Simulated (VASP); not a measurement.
Input of a VASP 6.6.1 run:

INCAR

```
SYSTEM = ZrSiO4
PREC = Accurate
ENCUT = 600
EDIFF = 1E-6
ISMEAR = -1
SIGMA = 0.05
LREAL = .FALSE.
LASPH = .TRUE.
NELM = 80
ALGO = Fast
ISIF = 3
LWAVE = .FALSE.
LCHARG = .FALSE.
GGA = PS
IBRION = 2
NSW = 40
EDIFFG = -0.02
```

Contents of KPOINTS:

```
Automatic mesh
0
G
  5 5 5
  0 0 0
```

The input POSCAR:

```
ZrSiO4
1.0
   -3.3035000000      3.3035000000      2.9910000000
    3.3035000000     -3.3035000000      2.9910000000
    3.3035000000      3.3035000000     -2.9910000000
Zr Si O
2 2 8
Direct
    0.0000000000      0.0000000000      0.0000000000
    0.7500000000      0.2500000000      0.5000000000
    0.5000000000      0.5000000000      0.0000000000
    0.2500000000      0.7500000000      0.5000000000
    0.6797000000      0.4958000000      0.8161000000
    0.2458000000      0.9297000000      0.3161000000
    0.6797000000      0.8636000000      0.1839000000
    0.6136000000      0.9297000000      0.6839000000
    0.0703000000      0.3864000000      0.3161000000
    0.5042000000      0.3203000000      0.1839000000
    0.0703000000      0.7542000000      0.6839000000
    0.1364000000      0.3203000000      0.8161000000
```

Potentials or basis: VASP PAW PBE potentials, release 64 (Zr_sv, Si, O).

Run with:

```console
$ cat potpaw_PBE.64/Zr_sv/POTCAR potpaw_PBE.64/Si/POTCAR potpaw_PBE.64/O/POTCAR > POTCAR
$ mpirun -np 1 vasp_std > vasp.out
```

(1) What does it give for the band gap on the k mesh?

(2) Predict the space group after relaxing (to 0.05 Å).

(3) Predict the relaxed cell.

Results:

(1) 4.70 eV, indirect (least direct gap 4.97 eV).

(2) I4_1/amd (No. 141).

(3) a = 5.552 Å, b = 5.552 Å, c = 5.552 Å, α = 106.90°, β = 106.90°, γ = 114.75°.

Caveat: an odd mesh through Γ misses points on the zone boundary, where band edges often lie.

Cost: the PBEsol cell relaxation behind this (12 atoms in its input) took 14 min on one MPI rank of Intel Xeon Platinum 8488C (Sapphire Rapids). The host was shared, so the time is rough.
